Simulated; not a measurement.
**Ti6Ge5 — coordination and 47Ti quadrupole coupling**

Cell: a refined structure from the COD, its atoms then relaxed with PBE in this cell.

Space group Ibam (No. 72); a = 7.9540, b = 16.9150, c = 5.2330 Å.

| site | Wyckoff | site symmetry | x | y | z |
| --- | --- | --- | --- | --- | --- |
| Ti1 | 8j | ..m | 0.1126 | 0.1417 | 0.0000 |
| Ti5 | 8j | ..m | 0.2423 | 0.4369 | 0.0000 |
| Ti9 | 8g | .2. | 0.5000 | 0.8085 | 0.2500 |
| Ge13 | 8j | ..m | 0.2992 | 0.2889 | 0.0000 |
| Ge17 | 8j | ..m | 0.4025 | 0.0679 | 0.0000 |
| Ge21 | 4a | 222 | 0.0000 | 0.0000 | 0.7500 |

One atom of each set is listed; the run and its k-mesh use a cell of 22 atoms with edges of 9.71, 9.71, 9.71 Å.

Computed with an electronic-structure code: DFT, PBE, plane waves and PAW, scalar-relativistic, 420 eV cutoff, Γ-centred 8×8×8 k-points, Fermi–Dirac smearing 0.05 eV.

Q(47Ti) = 302.0 mb.

**Question.** Rank these Ti sites by |C_Q|, smallest first.
A. Ti1: 7 Ge at 2.62–2.95 Å; also 7 Ti at 3.15–3.24 Å
B. Ti5: 7 Ge at 2.50–2.86 Å; also 4 Ti at 3.15–3.18 Å
C. Ti9: 6 Ge at 2.59–2.74 Å, 2 Ti at 2.62 Å

**Answer.** A (14.8 MHz, η = 0.52), B (17.8 MHz, η = 0.67), C (21.9 MHz, η = 0.92).

With no gap above 0.1 eV, as in a metal, the gradients converge slowly in k; expect changes of a tenth or more on a denser mesh.

Time and hardware: a run of the calculation behind this (22 atoms in its input) needed 6.7 min of wall time on 4 threads of Arm Neoverse V1, with a peak memory of 4.9 GiB. Command: `dft run input.yaml --threads 4 --pin off --max-ram 8192MiB --backend cpu --events-out ev --progress --plain --runs-dir out`. The host was shared with other jobs. The program was a development build.
